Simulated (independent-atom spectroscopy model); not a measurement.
Calculated thin-foil intensities (RBEB ionisation, xraylib yields and rates) for an ideal detector. Only a fixed set of main lines is modelled (Kα, Kβ; from Sc Lℓ, Lη, Lα, Lβ1-4,6,15, Lγ1-3; from Gd Mα and Mβ, which are rough), and Siegbahn partners within 80 eV are merged at their weighted mean. Lines under 0.5 % are left out. Conditions: 200 keV beam, spectrum up to 20 keV.

Q: Which composition gives this spectrum?

```
energy (keV)  relative intensity
       0.556                 8.4
       0.568                 2.5
       0.637                63.2
       0.648                19.5
       0.720                 3.8
       2.010                29.1
       2.136                 1.3
       5.895               100.0
       6.490                13.4
```

In this model the signal per atom, relative to the largest, is 1.00 for the peak at 5.895, 0.872 for the peak at 2.010.

A. Mn₂P
B. Mn₃P
C. MnP₄
D. Mn₃P₂

A: B. Assignments: 0.556 Mn Lℓ, 0.568 Mn Lη, 0.637 Mn Lα1,2, 0.648 Mn Lβ1, 0.720 Mn Lβ3,4, 2.010 P Kα1,2, 2.136 P Kβ1,3, 5.895 Mn Kα1,2, 6.490 Mn Kβ1,3. Intensity over signal per atom gives Mn 100.0/1.00 ≈ 100, P 29.1/0.872 ≈ 33, in the ratio 3 : 1.
